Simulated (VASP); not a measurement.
The system is TaN.

```
CELL_PARAMETERS angstrom
0.00000 2.17900 2.17900
2.17900 0.00000 2.17900
2.17900 2.17900 0.00000
ATOMIC_POSITIONS crystal
Ta 0.50000 0.50000 0.50000
N 0.00000 0.00000 0.00000
```

Base run:

```yaml
Program: VASP 6.6.1
Functional: PBEsol
Potentials_or_basis: VASP PAW PBE potentials, release 64 (Ta_pv, N)
Cutoff: 520 eV
k_mesh: 7 × 7 × 7
Occupations: gaussian, width 0.05 eV
Spin: collinear spin, ferromagnetic start
Starting_moments: "[0.5, 0.0] μB"
Fixed_moment: 2 μB
```

Its results: pressure 33.7 GPa; net moment 2.00 μB per cell.

The run is repeated on the same cell with these changes: fixed moment from 2 μB to none; further incar settings from ALGO = Normal; EDIFF = 1e-07 to ALGO = Fast; EDIFF = 1e-07. What comes out?

Pressure 5.4 GPa; net moment 0.00 μB per cell.

Caveats: the PAW data sets were made with another functional, which shifts forces and pressure a little; the moment is held away from its start (some runs); the pressure on the cell as given is tens of GPa (some runs); the total moment is fixed, so each spin has its own Fermi level (some runs).

Time and hardware: of two timed runs behind this (PBEsol single point; inputs of 2 atoms), the shorter took 12 s of wall time and the longer 13 s, on one MPI rank of Intel Xeon Platinum 8259CL (Skylake/Cascade Lake). Launch command: `mpirun -np 1 vasp_std > vasp.out`. The hosts were shared, so the times are rough.
